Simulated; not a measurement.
**K2S (Fm-3m): how far a G0W0 gap depends on its settings**

How well converged is a G0W0 gap of the published phase of K2S (Fm-3m)?

Code: the unnamed code. G0W0, plane waves. Spin-unpolarised throughout; all numbers are computed.

1 further run of the same task is left out (it didn't finish).

### Step 1. Starting point

The cell was relaxed beforehand with r2SCAN.

Space group Fm-3m (No. 225), cubic; conventional cell a = 7.405 Å, 33.84 Å³ an atom. Near K stand 4 S at 3.21 Å; near S stand 8 K at 3.21 Å.

Structure file:

```xyz
3
Lattice="0.0000 3.7027 3.7027 3.7027 0.0000 3.7027 3.7027 3.7027 0.0000" Properties=species:S:1:pos:R:3 pbc="T T T"
K     1.8514    1.8514    1.8514
K     5.5541    5.5541    5.5541
S     0.0000    0.0000    0.0000
```

### Step 2. From PBE, 60 empty bands, 80 eV

File input.yaml:

```yaml
crystal:
  lattice:
    - [0.0, 3.7027186978, 3.7027186978]
    - [3.7027186978, 0.0, 3.7027186978]
    - [3.7027186978, 3.7027186978, 0.0]
  atoms:
    - { symbol: K, position: [0.25, 0.25, 0.25] }
    - { symbol: K, position: [0.75, 0.75, 0.75] }
    - { symbol: S, position: [0.0, 0.0, 0.0] }
kpoints:
  mp_grid: { grid: [2, 2, 2] }
hamiltonian:
  xc: pbe
scf:
  occupations: { method: fixed }
gw:
  n_empty_bands: 60
  ecut_chi: 80
  qp_bands: [v1, c1]
  qp_kpoints: band_edges
  screening: { model: contour_deformation }
```

On the command line:

```console
dft run input.yaml --threads 4 --pin off --max-ram 3686MiB --backend cpu --events-out ev --progress --plain --runs-dir out
```

What it wrote (excerpt; [...] marks lines left out):

```text
Warning: RAYON_NUM_THREADS=4 ignored (pool sized by the plan → 4); use --threads N
[...]
Pseudopotentials: kind: paw
Pseudopotential: K, paw, valence charge 9, recommended cutoff 420 eV (normal), K.paw
Pseudopotential: S, paw, valence charge 6, recommended cutoff 420 eV (normal), S.paw
Functional definition: PBE
[...]
Crystal: 3 atoms, lattice volume = 101.529 Å³
Basis set: ecut = 420 eV, 1989 PW (Γ)
Bands: 16, of which v1, the nominal top of the filled ones, is band 12 counted from 1 (11 counted from 0)
Symmetry: 48 space group operations
Space group: Fm-3m (ITA 225), of the structure as read, at distance tolerance 4.7e-5 Å
k-points: 3 of 8
[...]
SCF iter   1: F=—  HF=-3980.777005 eV  |F-HF|=—  |Δ(HF+E_count)|=         —  Δρ=1.86e-3  dr2=9.83e-3  ethr=1.77e-3  ⟨swp⟩=4.7  Hψ=219  notcnv=0  defer=5
[...]
SCF iter   6: F=-3980.773596 eV  HF=-3980.773596 eV  |F-HF|=1.81e-8  |Δ(HF+E_count)|=   5.68e-8  Δρ=5.72e-6  dr2=3.83e-8  ethr=4.17e-10  ⟨swp⟩=3.0  Hψ=215  notcnv=0
[...]
NSCF: frozen V_eff on 3 k-points
G₀W₀ screening: q 1/3
G₀W₀ screening: q 2/3
G₀W₀ screening: q 3/3
G₀W₀ self-energy: k 1/3
G₀W₀ self-energy: k 2/3
G₀W₀ self-energy: k 3/3
NSCF: frozen V_eff on 1 k-points
NSCF: frozen V_eff on 1 k-points
SCF converged after 6 iterations
Free energy (F): -3980.773596 eV
[...]
E sigma→0 (E₀):  -3980.773596 eV
Fermi energy:    2.683185 eV
[...]
--- Band table (eV) ---
  k-point 0: bands = ["-26.6095", "-26.5275", "-10.2032", "-10.2032", "-10.2032", "-9.9664", "-9.9664", "-9.9664", "-6.9096", "2.4843", "2.4843", "2.4843", "5.0346", "8.0907", "8.0907", "10.0997"]
[...]
--- G₀W₀: contour deformation, 6 samples at zero and on the imaginary axis and 1 off it, 8 q-points, 60 empty bands' worth ---
  eigenvalues of the whole cell's RPA ε∞ on this k-mesh (on a slab, of 1 + 4πα/V) = 3.4673, 3.4673, 3.4673; static W/v taken at q = 0 is 0.288408
  bands read: the sum over 72 bands ends inside a degenerate multiplet in 2 slots, whose members it reads at an even weight; the widest, k=0: bands 71 to 73 (counted from 1) at 2/3 each
  gw.qp_kpoints: band_edges: 3 of 3 stored k-points solved, in 1 pass; an edge of the gap read off the rows below is read off those points alone
    ik  band        ε_KS         Σx   Σc(E_QP)       V_xc       Z   E_QP_lin       E_QP  E_QP is
     0    12      2.4843   -16.6116     2.6911   -13.0877  0.7317     1.6258     1.6515  root
     0    13      5.0346    -3.6207    -3.0824    -7.0754  0.7919     5.4108     5.4069  root
     1    12      2.6153   -17.0178     2.7121   -13.4828  0.7318     1.7676     1.7924  root
     1    13      7.3880    -4.0484    -3.1802    -7.7171  0.7689     7.8896     7.8765  root
     2    12      2.6832   -17.2360     2.7167   -13.6877  0.7324     1.8264     1.8516  root
     2    13      6.1674    -2.7818    -3.0098    -6.2016  0.7907     6.5826     6.5774  root
```

Wall time 1.9 s (4 threads of Arm Neoverse N1, shared host); peak memory 0.37 GiB.

With 60 empty bands and 80 eV for the screening, the 2×2×2 mesh shows 2.35 eV for PBE and 3.56 eV for the quasiparticles (+1.21 eV). The renormalisation factors Z of the two edge bands lie between 0.73 and 0.79.

### Step 3. From PBE, 120 empty bands, 150 eV

input.yaml: that of step 2 with these lines changed.

```diff
@@ -16,4 +16,4 @@
 gw:
-  n_empty_bands: 60
-  ecut_chi: 80
+  n_empty_bands: 120
+  ecut_chi: 150
   qp_bands: [v1, c1]
```

On the command line:

```console
dft run input.yaml --threads 4 --pin off --max-ram 3686MiB --backend cpu --events-out ev --progress --plain --runs-dir out
```

What it wrote (excerpt; [...] marks lines left out):

```text
Warning: RAYON_NUM_THREADS=4 ignored (pool sized by the plan → 4); use --threads N
[...]
[... 4 set-up lines as earlier in the session ...]
[...]
Crystal: 3 atoms, lattice volume = 101.529 Å³
Basis set: ecut = 420 eV, 1989 PW (Γ)
Bands: 16, of which v1, the nominal top of the filled ones, is band 12 counted from 1 (11 counted from 0)
[... 2 set-up lines as earlier in the session ...]
k-points: 3 of 8
[...]
SCF iter   1: F=—  HF=-3980.777005 eV  |F-HF|=—  |Δ(HF+E_count)|=         —  Δρ=1.86e-3  dr2=9.83e-3  ethr=1.77e-3  ⟨swp⟩=4.7  Hψ=219  notcnv=0  defer=5
[...]
  eigenvalues of the whole cell's RPA ε∞ on this k-mesh (on a slab, of 1 + 4πα/V) = 3.4741, 3.4741, 3.4741; static W/v taken at q = 0 is 0.287842
  bands read: the sum over 132 bands ends inside a degenerate multiplet in 2 slots, whose members it reads at an even weight; the widest, k=0: bands 131 to 133 (counted from 1) at 2/3 each
  gw.qp_kpoints: band_edges: 3 of 3 stored k-points solved, in 1 pass; an edge of the gap read off the rows below is read off those points alone
    ik  band        ε_KS         Σx   Σc(E_QP)       V_xc       Z   E_QP_lin       E_QP  E_QP is
     0    12      2.4843   -16.6116     2.5007   -13.0877  0.7289     1.4199     1.4611  root
     0    13      5.0346    -3.6207    -3.1817    -7.0754  0.7906     5.3096     5.3076  root
     1    12      2.6153   -17.0178     2.5160   -13.4828  0.7289     1.5560     1.5964  root
     1    13      7.3880    -4.0484    -3.3066    -7.7171  0.7679     7.7567     7.7501  root
     2    12      2.6832   -17.2360     2.5194   -13.6877  0.7294     1.6133     1.6542  root
     2    13      6.1674    -2.7818    -3.1115    -6.2016  0.7898     6.4785     6.4756  root
```

It took 4.4 s on 4 threads of Arm Neoverse N1, shared host; peak memory 0.44 GiB.

With 120 empty bands and 150 eV for the screening, the 2×2×2 mesh shows 2.35 eV for PBE and 3.65 eV for the quasiparticles (+1.30 eV). The renormalisation factors Z of the two edge bands lie between 0.73 and 0.79.

### Step 4. From HSE06, 60 empty bands, 80 eV

input.yaml: that of step 3 with these lines changed.

```diff
@@ -12,3 +12,3 @@
 hamiltonian:
-  xc: pbe
+  xc: hse06
 scf:
@@ -16,6 +16,6 @@
 gw:
-  n_empty_bands: 120
-  ecut_chi: 150
+  n_empty_bands: 60
+  ecut_chi: 80
   qp_bands: [v1, c1]
   qp_kpoints: band_edges
-  screening: { model: contour_deformation }
+  screening: { model: godby_needs }
```

On the command line:

```console
dft run input.yaml --threads 4 --pin off --max-ram 3686MiB --backend cpu --events-out ev --progress --plain --runs-dir out
```

What it wrote:

```text
Warning: RAYON_NUM_THREADS=4 ignored (pool sized by the plan → 4); use --threads N
exact exchange: scf.exx.singularity resolves to wigner_seitz, which cuts the screened interaction at the faces of the exchange supercell's Wigner-Seitz cell, so that each pair interacts once, at the shortest of its separations (the periodic images that this leaves out come, for a point-like exchange hole, to about 0.009 eV on a filled level). The cut falls within the interaction's reach, and what an exchange supercell this small leaves in the energy, the band gaps and, where it is computed, the pressure is not bounded here. The exchange supercell (the smallest cell that an SCF of this deck is solved on times the 2×2×2 mesh of the exchange sum) has its nearest image at L = 10.47 Å, 2.18 times the interaction's range 1/ω = 4.81 Å. A denser mesh of the exchange sum (kpoints.mp_grid; where a k-mesh is refused, the cell repeated along its short axes), shrinks what is left. The k-mesh (kpoints.mp_grid) can leave an error of its own, as it does under a semilocal functional: two runs of this structure under PBE, one on that k-mesh and one on a denser one or on the cell repeated (per cell), show about how large it is in the energy; in a metal the hybrid's can be larger than they show. Converge the k-mesh under the hybrid itself. See scf.exx.q_mesh
Engine: dft, aarch64-unknown-linux-gnu
[... 3 set-up lines as earlier in the session ...]
Functional definition: HSE06
  parameter a = 0.25
  parameter omega = 0.11/bohr
  exchange = pbe_x - a*pbe_x_sr(omega) + a*exact_x_sr(omega)
  correlation = pbe_c
davidson cushion auto → on  (no smearing: the cushion is to keep the highest requested band from converging to the state above it; pin scf.eigensolver.cushion to override)
Crystal: 3 atoms, lattice volume = 101.529 Å³
Basis set: ecut = 420 eV, 1989 PW (Γ)
Bands: 16, of which v1, the nominal top of the filled ones, is band 12 counted from 1 (11 counted from 0)
[... 2 set-up lines as earlier in the session ...]
k-points: 3 of 8
Non-local potential: K, projectors of the file, l = 0: 3, l = 1: 2, l = 2: 2
Non-local potential: S, projectors of the file, l = 0: 2, l = 1: 2, l = 2: 2
PAW form: soft (Blöchl's): semilocal exchange-correlation on the pseudo side does not see the compensation charge
PAW frozen core: K, regenerated for the run's functional, and the local potential with it (the file was generated under x = pbe(κ = 0.804, μ = 0.2195149727645171), c = pbe(β = 0.06672455060314922))
PAW frozen core: S, regenerated for the run's functional, and the local potential with it (the file was generated under x = pbe(κ = 0.804, μ = 0.2195149727645171), c = pbe(β = 0.06672455060314922))
PAW one-centre angular grid: K, 110 points (default); XC on 64 Gauss nodes
PAW one-centre angular grid: S, 110 points (default); XC on 64 Gauss nodes
Initial density: superposition of atomic densities (neutral atoms: chi_scale 0, normalization atom), corrected by the library's trained network
Initial wavefunctions: pseudopotential atomic-orbital guess
Functional: x = pbe(κ = 0.804, μ = 0.2195149727645171), c = pbe(β = 0.06672455060314922), warm-up for x = pbe(κ = 0.804, μ = 0.2195149727645171) + 0.25 (exact − pbe) at short range (hse, ω = 0.20786987370883472 Å⁻¹), c = pbe(β = 0.06672455060314922); HSE06 as pw.x's `hse` composes it (authors' and Libxc's form: `xc: wpbeh`)
SCF iter   1: F=—  HF=-3980.772131 eV  |F-HF|=—  |Δ(HF+E_count)|=         —  Δρ=1.50e-3  dr2=6.44e-3  ethr=1.77e-3  ⟨swp⟩=14.3  Hψ=257  notcnv=0
preconditioner: auto → none  [insulator: Δε(μ)=2.392 eV  Ē_g=14.017 eV  n_scr=14 (ndim 8)  ℏωp=16.5 eV  f_vac=0.137]
SCF iter   2: F=—  HF=-3980.772269 eV  |F-HF|=—  |Δ(HF+E_count)|=   1.38e-4  Δρ=7.49e-4  dr2=6.67e-4  ethr=2.68e-5  ⟨swp⟩=5.0  Hψ=174  notcnv=0  defer=2
SCF iter   3: F=-3980.772221 eV  HF=-3980.772182 eV  |F-HF|=3.90e-5  |Δ(HF+E_count)|=   8.67e-5  Δρ=2.52e-4  dr2=7.94e-5  ethr=2.78e-6  ⟨swp⟩=4.7  Hψ=137  notcnv=0
SCF 1 stopped early in 3 iterations: F = -3980.772221 eV  dr2 = 7.94e-5
Initial density: handed on by an earlier stage of this run
Initial wavefunctions: those handed on with the density
Functional: x = pbe(κ = 0.804, μ = 0.2195149727645171) + 0.25 (exact − pbe) at short range (hse, ω = 0.20786987370883472 Å⁻¹), c = pbe(β = 0.06672455060314922); HSE06 as pw.x's `hse` composes it (authors' and Libxc's form: `xc: wpbeh`)
Exchange kernel: α = 0.2500, screened, ω = 0.2079 Å⁻¹, Wigner–Seitz truncation, v(0) = 883.8243 eV·Å³, q-mesh 2×2×2, nearest image of the exchange supercell L = 10.47 Å, pair-density grid 20×20×20, without the augmentation charges, whose exchange is taken in its separable form by FFT convolution over the k-point mesh (sized by the pseudopotential files, 30×30×30 at the most), smooth part of the exact exchange by density-matrix convolution
Frozen-core exchange: fock
SCF iter   1: F=—  HF=-3983.211261 eV  |F-HF|=—  |Δ(HF+E_count)|=         —  Δρ=2.55e-3  dr2=8.69e-3  ethr=3.31e-6  ⟨swp⟩=7.7  Hψ=259  notcnv=0
preconditioner: auto → none  [insulator: Δε(μ)=3.336 eV  Ē_g=15.833 eV  n_scr=14 (ndim 8)  ℏωp=16.5 eV  f_vac=0.141]
SCF iter   2: F=—  HF=-3983.208971 eV  |F-HF|=—  |Δ(HF+E_count)|=   2.29e-3  Δρ=1.26e-3  dr2=1.40e-3  ethr=3.31e-6  ⟨swp⟩=4.3  Hψ=158  notcnv=0
SCF iter   3: F=—  HF=-3983.211860 eV  |F-HF|=—  |Δ(HF+E_count)|=   2.89e-3  Δρ=5.51e-4  dr2=4.83e-4  ethr=3.31e-6  ⟨swp⟩=5.0  Hψ=149  notcnv=0
iter 4 solved again at ethr=4.43e-8 eV; its pass at ethr=1.96e-6 eV (dr2=1.06e-5 eV) is discarded
SCF iter   4: F=—  HF=-3983.211731 eV  |F-HF|=—  |Δ(HF+E_count)|=   1.29e-4  Δρ=7.85e-5  dr2=1.65e-5  ethr=4.43e-8  ⟨swp⟩=3.0  Hψ=244  notcnv=0
SCF iter   5: F=—  HF=-3983.211786 eV  |F-HF|=—  |Δ(HF+E_count)|=   5.49e-5  Δρ=5.62e-5  dr2=7.98e-6  ethr=4.40e-8  ⟨swp⟩=5.0  Hψ=158  notcnv=0
SCF iter   6: F=-3983.211784 eV  HF=-3983.211784 eV  |F-HF|=3.50e-8  |Δ(HF+E_count)|=   2.37e-6  Δρ=1.39e-5  dr2=3.50e-7  ethr=3.23e-8  ⟨swp⟩=3.0  Hψ=130  notcnv=0
SCF 2 stopped early in 6 iterations: F = -3983.211784 eV  dr2 = 3.50e-7
hybrid outer 1: dexx = +3.572e-3 eV, tail = 5.84e-6 eV
Exchange kernel: α = 0.2500, screened, ω = 0.2079 Å⁻¹, Wigner–Seitz truncation, v(0) = 883.8243 eV·Å³, q-mesh 2×2×2, nearest image of the exchange supercell L = 10.47 Å, pair-density grid 20×20×20, without the augmentation charges, whose exchange is taken in its separable form by FFT convolution over the k-point mesh (sized by the pseudopotential files, 30×30×30 at the most), smooth part of the exact exchange by density-matrix convolution
Frozen-core exchange: fock
SCF iter   1: F=—  HF=-3983.211824 eV  |F-HF|=—  |Δ(HF+E_count)|=         —  Δρ=3.30e-5  dr2=2.61e-7  ethr=1.22e-7  ⟨swp⟩=3.0  Hψ=129  notcnv=0
preconditioner: auto → none  [insulator: Δε(μ)=3.316 eV  Ē_g=15.850 eV  n_scr=14 (ndim 8)  ℏωp=16.5 eV  f_vac=0.153]
SCF iter   2: F=-3983.211824 eV  HF=-3983.211824 eV  |F-HF|=1.70e-8  |Δ(HF+E_count)|=   5.66e-8  Δρ=1.51e-5  dr2=5.47e-8  ethr=1.04e-9  ⟨swp⟩=4.7  Hψ=137  notcnv=0
SCF 3 converged in 2 iterations: F = -3983.211824 eV  dr2 = 5.47e-8
hybrid outer 2: dexx = +9.710e-8 eV, tail = 1.27e-7 eV, Δε = 1.69e-3 eV (about 2.56e-4 eV left of the loop's levels)
NSCF: frozen V_eff on 3 k-points
Exchange-term sweep: 0 of 3 (spin, k) points
Exchange-term sweep: 1 of 3 (spin, k) points
Exchange-term sweep: 2 of 3 (spin, k) points
Exchange-term sweep: 3 of 3 (spin, k) points
G₀W₀ screening: q 1/3
G₀W₀ screening: q 2/3
G₀W₀ screening: q 3/3
G₀W₀ self-energy: k 1/3
G₀W₀ self-energy: k 2/3
G₀W₀ self-energy: k 3/3
NSCF: frozen V_eff on 1 k-points
NSCF: frozen V_eff on 1 k-points
hybrid SCF converged: 2 outer / 8 inner (+3 warm-up), last move |dexx| = 9.71e-8 eV, tail = 1.27e-7 eV
Stability not checked: this state was not tested for a lower state beside it, because the functional holds exact exchange (a hybrid, or Hartree-Fock), whose exchange loop this test does not read (fock_operator; see scf.lower_state_search)
Free energy (F): -3983.211824 eV
Frozen-core exchange: fock
Harris-Foulkes:  -3983.211824 eV  (|F-HF|=1.70e-8)
Internal energy: -3983.211824 eV  (E = F + TS)
E sigma→0 (E₀):  -3983.211824 eV
Fermi energy:    1.974953 eV
--- Per-component energies (eV) ---
  E_band       = -266.090427
  E_kinetic    = 616.449698
  E_local      = -1375.609673  (includes V_loc(G=0)·N_el)
  E_nonlocal   = 53.431063
  E_hartree    = 480.701544
  E_xc         = -295.066417
  E_vxc        = -333.152680  (∫ρ·V_xc dr)
  E_exx        = -59.417874  (= α·E_x^exact, valence–valence)
  E_paw        = -2180.683513  (= ΣΔE_a)
  E_vpaw       = -69.776767  (= ΣTr[D̂ρ^β])
  E_aug_tail   = -0.000005  (compensation charges beyond the density's cutoff)
  E_ewald      = -1222.641045
  E_core_change = -0.375603  (= ΣΔE_core)
  E_smearing   = -0.000000  (= −TS)
  E_closure    = -0.000000  (closes the sum)
  Σ components = -3983.211824   (vs F -3983.211824, Δ=-4.55e-13)
--- Band table (eV) ---
  k-point 0: bands = ["-29.6311", "-29.5457", "-11.8705", "-11.8705", "-11.8705", "-11.6287", "-11.6287", "-11.6287", "-8.6024", "1.7826", "1.7826", "1.7826", "5.2910", "8.6312"]
  k-point 1: bands = ["-29.5874", "-29.5872", "-11.8801", "-11.7802", "-11.7657", "-11.7657", "-11.7520", "-11.7520", "-8.3757", "1.3509", "1.9106", "1.9106", "7.6972", "8.0294"]
  k-point 2: bands = ["-29.6009", "-29.5727", "-12.1003", "-11.9393", "-11.9393", "-11.5905", "-11.5905", "-11.5590", "-8.3236", "1.2202", "1.9750", "1.9750", "6.4097", "8.3956"]
  guard bands above this table: 2 of the run's 16 bands. The solve was not asked for them (output.publish_guard_bands: true or output.eigenvalues: true publishes all)
--- G₀W₀: ω_p = 18.0537 eV, 8 q-points, 60 empty bands' worth ---
  eigenvalues of the whole cell's RPA ε∞ on this k-mesh (on a slab, of 1 + 4πα/V) = 2.7477, 2.7477, 2.7477; static W/v taken at q = 0 is 0.363947
  GN-PPA: 54428/232285 pairs with Re ω̃² < 0 across q-mesh
  bands read: the sum over 72 bands ends inside a degenerate multiplet in 1 slot, whose members it reads at an even weight; the widest, k=0: bands 71 to 73 (counted from 1) at 2/3 each
  gw.qp_kpoints: band_edges: 3 of 3 stored k-points solved, in 1 pass; an edge of the gap read off the rows below is read off those points alone
    ik  band        ε_KS         Σx   Σc(E_QP)       V_xc       Z   E_QP_lin       E_QP  E_QP is
     0    12      1.7826   -16.6837     2.2716   -13.8719  0.8069     1.2398     1.2424  root
     0    13      5.2910    -3.4315    -2.8386    -6.6317  0.8547     5.6537     5.6527  root
     1    12      1.9106   -17.0427     2.2887   -14.2300  0.8069     1.3842     1.3866  root
     1    13      7.6972    -3.6138    -2.8429    -6.8784  0.8466     8.1203     8.1189  root
     2    12      1.9750   -17.2407     2.2890   -14.4232  0.8073     1.4440     1.4465  root
     2    13      6.4097    -2.5565    -2.7461    -5.6601  0.8557     6.7682     6.7672  root
```

Run time: 15 s. Hardware: 4 threads of Arm Neoverse N1, shared host; peak memory 0.53 GiB.

With 60 empty bands and 80 eV for the screening, the 2×2×2 mesh shows 3.32 eV for HSE06 and 4.21 eV for the quasiparticles (+0.89 eV). The renormalisation factors Z of the two edge bands lie between 0.81 and 0.86.

### Step 5. From PBE, 8 empty bands, 80 eV

input.yaml: that of step 4 with these lines changed.

```diff
@@ -12,3 +12,3 @@
 hamiltonian:
-  xc: hse06
+  xc: pbe
 scf:
@@ -16,3 +16,3 @@
 gw:
-  n_empty_bands: 60
+  n_empty_bands: 8
   ecut_chi: 80
@@ -20,2 +20,2 @@
   qp_kpoints: band_edges
-  screening: { model: godby_needs }
+  screening: { model: contour_deformation }
```

On the command line:

```console
dft run input.yaml --threads 4 --pin off --max-ram 3686MiB --backend cpu --events-out ev --progress --plain --runs-dir out
```

What it wrote (excerpt; [...] marks lines left out):

```text
Warning: RAYON_NUM_THREADS=4 ignored (pool sized by the plan → 4); use --threads N
[...]
[... 4 set-up lines as earlier in the session ...]
[...]
Crystal: 3 atoms, lattice volume = 101.529 Å³
Basis set: ecut = 420 eV, 1989 PW (Γ)
Bands: 16, of which v1, the nominal top of the filled ones, is band 12 counted from 1 (11 counted from 0)
[... 2 set-up lines as earlier in the session ...]
k-points: 3 of 8
[...]
SCF iter   1: F=—  HF=-3980.777005 eV  |F-HF|=—  |Δ(HF+E_count)|=         —  Δρ=1.86e-3  dr2=9.83e-3  ethr=1.77e-3  ⟨swp⟩=4.7  Hψ=219  notcnv=0  defer=5
[...]
  eigenvalues of the whole cell's RPA ε∞ on this k-mesh (on a slab, of 1 + 4πα/V) = 3.2552, 3.2552, 3.2552; static W/v taken at q = 0 is 0.307204
  bands read: the sum over 20 bands ends inside a degenerate multiplet in 2 slots, whose members it reads at an even weight; the widest, k=0: bands 19 to 21 (counted from 1) at 2/3 each
  gw.qp_kpoints: band_edges: 3 of 3 stored k-points solved, in 1 pass; an edge of the gap read off the rows below is read off those points alone
    ik  band        ε_KS         Σx   Σc(E_QP)       V_xc       Z   E_QP_lin       E_QP  E_QP is
     0    12      2.4843   -16.6116     3.1246   -13.0877  0.7337     2.0785     2.0850  root
     0    13      5.0346    -3.6207    -2.3964    -7.0754  0.7954     6.1364     6.0929  root
     1    12      2.6153   -17.0178     3.1443   -13.4828  0.7347     2.2185     2.2246  root
     1    13      7.3880    -4.0484    -2.5750    -7.7171  0.7622     8.5742     8.4817  root
     2    12      2.6832   -17.2360     3.1385   -13.6877  0.7355     2.2667     2.2734  root
     2    13      6.1674    -2.7818    -2.4086    -6.2016  0.7924     7.2201     7.1785  root
```

Run time: 1.3 s. Hardware: 4 threads of Arm Neoverse N1, shared host; peak memory 0.34 GiB.

The run ends with 3.82 eV on its mesh, which is not to be quoted. So few empty bands can't build the screening or the self-energy.

### Step 6. Results

```
start  potentials  frequencies  empty bands  cutoff (eV)   mesh  Kohn-Sham gap (eV)  G0W0 gap (eV)
  PBE         PAW         full           60           80  2×2×2                2.35           3.56
  PBE         PAW         full          120          150  2×2×2                2.35           3.65
HSE06         PAW         pole           60           80  2×2×2                3.32           4.21
```

Gaps are those on each run's own mesh. Runs that failed or were set aside have no row.

**Reading.** Over the runs in the table the G0W0 gap on the mesh spans 3.56 to 4.21 eV, and the shift from the starting levels +0.89 to +1.30 eV; where more than one setting differs between two runs, no single one explains their difference. G0W0 values are finite-basis, finite-mesh values.
